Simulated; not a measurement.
ZnCdGa4S8, one structure, two calculations

Cell: a computed structure from the Materials Project (it need not be an observed phase).

Space group P-4 (No. 81); a = 5.5105, c = 10.4121 Å.

| site | Wyckoff | site symmetry | x | y | z |
| --- | --- | --- | --- | --- | --- |
| Zn | 1d | -4.. | 0.5000 | 0.5000 | 0.5000 |
| Cd | 1a | -4.. | 0.0000 | 0.0000 | 0.0000 |
| Ga3 | 1c | -4.. | 0.5000 | 0.5000 | 0.0000 |
| Ga4 | 1b | -4.. | 0.0000 | 0.0000 | 0.5000 |
| Ga5 | 2g | 2.. | 0.0000 | 0.5000 | 0.2536 |
| S7 | 4h | 1 | 0.2437 | 0.7551 | 0.3725 |
| S8 | 4h | 1 | 0.7329 | 0.2688 | 0.8624 |

One atom of each set is listed.

First run. Level of theory: DFT, PBE, plane waves and PAW, scalar-relativistic, 420 eV cutoff, Γ-centred 5×5×3 k-points, Fermi–Dirac smearing 0.02 eV.

| site | V_zz (10²¹ V/m²) | η |
| --- | --- | --- |
| Zn | 1.95 | 0.00 |
| Cd | 2.29 | 0.00 |
| Ga3 | -1.41 | 0.00 |
| Ga4 | 1.15 | 0.00 |
| Ga5 | -0.84 | 0.59 |
| S7 | -10.86 | 0.38 |
| S8 | -9.25 | 0.74 |

Second run. The same atoms and settings, except that the functional is r2SCAN and the cutoff is 500 eV.

(1) What does the second run give?

Results:

(1) 

```csv
site,V_zz,η,change of V_zz
Zn,1.94,0.00,-0.01
Cd,2.38,0.00,+0.09
Ga3,-1.48,0.00,-0.07
Ga4,1.15,0.00,0.00
Ga5,-0.87,0.59,-0.03
S7,-10.61,0.40,+0.25
S8,-9.04,0.78,+0.21
```

The largest change of V_zz is on S7, from -10.86 to -10.61. In per cent, |V_zz| changes by -1 on Zn, +4 on Cd, 0 to +5 on Ga, -2 on S (all sites that start above 0.5).

Without spin–orbit coupling (the program notes it for Cd) the gradients can shift by some per cent, and by up to a factor of two, as the program warns.
For the second run: With these PAW files V_zz is typically within 2 to 3 % of all-electron values, but misses above 10 % occur on Zn.

Time and hardware: of two timed runs behind this (inputs of 14 atoms), the shorter took 61 s of wall time and the longer 2.1 min, on one thread of Arm Neoverse V1. Launch command: `dft run input.yaml --threads 1 --pin off --max-ram 2560MiB --backend cpu --events-out ev --progress --plain --runs-dir out`. The hosts were shared, so the times are rough. The program was a development build.
